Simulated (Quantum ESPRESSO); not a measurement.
BeSe:

```xyz
2
Lattice="0.0000 2.5350 2.5350 2.5350 0.0000 2.5350 2.5350 2.5350 0.0000" Properties=species:S:1:pos:R:3 pbc="T T T"
Se    3.8025    3.8025    3.8025
Be    0.0000    0.0000    0.0000
```

Program: Quantum ESPRESSO 7.5. Alike in all runs: task dielectric tensor; no spin polarisation; cell as given; k mesh 6 × 6 × 6, shifted; cutoff (eV) 612; smearing fermi-dirac 0.05 eV.

Question: Order these runs on this cell by their pressure, lowest first.
A. level BLYP; potentials or basis GBRV 1.5 PBE
B. level PBE; potentials or basis GBRV 1.5 PBE
C. level WC; potentials or basis GBRV 1.5 PBE
D. level LDA; potentials or basis GBRV 1.5 LDA; form of the LDA correlation PZ81

Answer: D (0.7 GPa), C (3.7 GPa), B (5.6 GPa), A (8.8 GPa).

Caveats: the cell is more than 3 GPa from zero pressure, which shifts response properties (some runs); the potentials were made for another functional, which shifts forces and pressure (some runs).

Cost: 4 timed runs behind this (inputs of 2 atoms) took 2.1 to 2.3 min of wall time each, on one thread of Intel Xeon at 2.5 GHz (Skylake/Cascade Lake). The hosts were shared, so the times are rough.
